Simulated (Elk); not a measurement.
## HoSi₂ (P6/mmm): Kerr rotation and ellipticity

```xyz
3
Lattice="3.8160 0.0000 0.0000 -1.9080 3.3048 0.0000 0.0000 0.0000 4.1070" Properties=species:S:1:pos:R:3 pbc="T T T"
Ho    0.0000    0.0000    0.0000
Si    0.0000    2.2032    2.0535
Si    1.9080    1.1016    2.0535
```

Geometry: a structure as deposited in COD; nothing is relaxed.

Functional, mesh and filling: PBE, 8×8×6 k mesh, Fermi–Dirac smearing of 0.05 eV. Elk is version 11.2.3 with local patches, all-electron APW+lo. Site moments are integrated in spheres about the atoms. Seed fields start moments on Ho1↑.

Spin–orbit coupling is on, with moments along z. The ground state is converged again, to looser thresholds, on a 12×12×9 mesh, where the moments are read and the optical conductivity of independent particles is summed with a Lorentzian width of 0.3 eV and a Drude term of the same width. θ + iε = −σxy/(σxx √(1 + 4πiσxx/ω)) for light along z, polarised along x, and the spin magnetisation along +z, which has the majority spins' angular momentum along −z.

Site moments (μB): Ho1 3.38, Si2 -0.03, Si3 -0.03. Cell moment 3.20 μB. Orbital moments in the spheres (μB, signed like the spin moments): Ho1 +4.747, Si2 0.000, Si3 0.000.

Q: Where is the Kerr rotation largest under 7 eV, and what does the spectrum look like?

A: -0.41° at 1.0 eV.
```json
{"ħω (eV)": "0.40", "rotation θ (°)": "-0.135", "ellipticity ε (°)": "+0.203", "Re σxx (10¹⁵ s⁻¹)": "9.15", "ω Im σxy (10³⁰ s⁻²)": "+0.147"}
{"ħω (eV)": "0.70", "rotation θ (°)": "-0.344", "ellipticity ε (°)": "+0.158", "Re σxx (10¹⁵ s⁻¹)": "7.54", "ω Im σxy (10³⁰ s⁻²)": "+0.488"}
{"ħω (eV)": "1.00", "rotation θ (°)": "-0.407", "ellipticity ε (°)": "-0.002", "Re σxx (10¹⁵ s⁻¹)": "6.61", "ω Im σxy (10³⁰ s⁻²)": "+0.595"}
{"ħω (eV)": "1.30", "rotation θ (°)": "-0.329", "ellipticity ε (°)": "-0.152", "Re σxx (10¹⁵ s⁻¹)": "6.60", "ω Im σxy (10³⁰ s⁻²)": "+0.580"}
{"ħω (eV)": "1.60", "rotation θ (°)": "-0.189", "ellipticity ε (°)": "-0.148", "Re σxx (10¹⁵ s⁻¹)": "6.58", "ω Im σxy (10³⁰ s⁻²)": "+0.393"}
{"ħω (eV)": "1.90", "rotation θ (°)": "-0.148", "ellipticity ε (°)": "-0.096", "Re σxx (10¹⁵ s⁻¹)": "6.01", "ω Im σxy (10³⁰ s⁻²)": "+0.286"}
{"ħω (eV)": "2.20", "rotation θ (°)": "-0.125", "ellipticity ε (°)": "-0.044", "Re σxx (10¹⁵ s⁻¹)": "5.54", "ω Im σxy (10³⁰ s⁻²)": "+0.225"}
{"ħω (eV)": "2.49", "rotation θ (°)": "-0.122", "ellipticity ε (°)": "-0.004", "Re σxx (10¹⁵ s⁻¹)": "5.09", "ω Im σxy (10³⁰ s⁻²)": "+0.208"}
{"ħω (eV)": "2.79", "rotation θ (°)": "-0.159", "ellipticity ε (°)": "+0.071", "Re σxx (10¹⁵ s⁻¹)": "4.67", "ω Im σxy (10³⁰ s⁻²)": "+0.248"}
{"ħω (eV)": "3.09", "rotation θ (°)": "-0.292", "ellipticity ε (°)": "+0.047", "Re σxx (10¹⁵ s⁻¹)": "4.40", "ω Im σxy (10³⁰ s⁻²)": "+0.423"}
{"ħω (eV)": "3.39", "rotation θ (°)": "-0.262", "ellipticity ε (°)": "-0.090", "Re σxx (10¹⁵ s⁻¹)": "4.27", "ω Im σxy (10³⁰ s⁻²)": "+0.381"}
{"ħω (eV)": "3.69", "rotation θ (°)": "-0.219", "ellipticity ε (°)": "-0.051", "Re σxx (10¹⁵ s⁻¹)": "4.49", "ω Im σxy (10³⁰ s⁻²)": "+0.323"}
{"ħω (eV)": "3.99", "rotation θ (°)": "-0.224", "ellipticity ε (°)": "-0.119", "Re σxx (10¹⁵ s⁻¹)": "5.07", "ω Im σxy (10³⁰ s⁻²)": "+0.446"}
{"ħω (eV)": "4.29", "rotation θ (°)": "-0.113", "ellipticity ε (°)": "-0.122", "Re σxx (10¹⁵ s⁻¹)": "6.02", "ω Im σxy (10³⁰ s⁻²)": "+0.384"}
{"ħω (eV)": "4.59", "rotation θ (°)": "-0.119", "ellipticity ε (°)": "-0.002", "Re σxx (10¹⁵ s⁻¹)": "6.83", "ω Im σxy (10³⁰ s⁻²)": "+0.321"}
{"ħω (eV)": "4.89", "rotation θ (°)": "-0.181", "ellipticity ε (°)": "-0.037", "Re σxx (10¹⁵ s⁻¹)": "7.08", "ω Im σxy (10³⁰ s⁻²)": "+0.641"}
{"ħω (eV)": "5.19", "rotation θ (°)": "-0.153", "ellipticity ε (°)": "-0.049", "Re σxx (10¹⁵ s⁻¹)": "6.78", "ω Im σxy (10³⁰ s⁻²)": "+0.572"}
{"ħω (eV)": "5.49", "rotation θ (°)": "-0.126", "ellipticity ε (°)": "-0.062", "Re σxx (10¹⁵ s⁻¹)": "5.97", "ω Im σxy (10³⁰ s⁻²)": "+0.411"}
{"ħω (eV)": "5.79", "rotation θ (°)": "-0.082", "ellipticity ε (°)": "-0.007", "Re σxx (10¹⁵ s⁻¹)": "5.25", "ω Im σxy (10³⁰ s⁻²)": "+0.255"}
{"ħω (eV)": "6.09", "rotation θ (°)": "-0.131", "ellipticity ε (°)": "+0.032", "Re σxx (10¹⁵ s⁻¹)": "4.54", "ω Im σxy (10³⁰ s⁻²)": "+0.395"}
{"ħω (eV)": "6.39", "rotation θ (°)": "-0.118", "ellipticity ε (°)": "+0.029", "Re σxx (10¹⁵ s⁻¹)": "4.22", "ω Im σxy (10³⁰ s⁻²)": "+0.333"}
{"ħω (eV)": "6.68", "rotation θ (°)": "-0.162", "ellipticity ε (°)": "+0.079", "Re σxx (10¹⁵ s⁻¹)": "3.92", "ω Im σxy (10³⁰ s⁻²)": "+0.478"}
{"ħω (eV)": "6.98", "rotation θ (°)": "-0.193", "ellipticity ε (°)": "+0.080", "Re σxx (10¹⁵ s⁻¹)": "3.63", "ω Im σxy (10³⁰ s⁻²)": "+0.523"}
```

Elk makes no search for lower states. An unnamed-code run of the same cell ends with similar spin moments, but no second code checked the orbital moments or the optical spectrum, which moves with the basis, the empty states and the mesh. Without U a semilocal functional puts the f levels too near the Fermi level, which can change moments and the order of magnetic states; site and cell moments are spin moments. With open f shells a run can end in a state that isn't the lowest. Elk adds the coupling by second variation, which makes splittings of heavy p states low. The state reached may lie above the lowest one, so it isn't offered as the ground state. None of this fixes the real material's magnetic order: only patterns that fit the cell were computed, at zero temperature, with a functional that can overstate moments.

Cost: the Elk run behind this (3 atoms in its input) needed 7.4 min of wall time on 2 threads of Arm Neoverse V1. Command: `OMP_NUM_THREADS=2 elk`. The host was shared with other jobs.
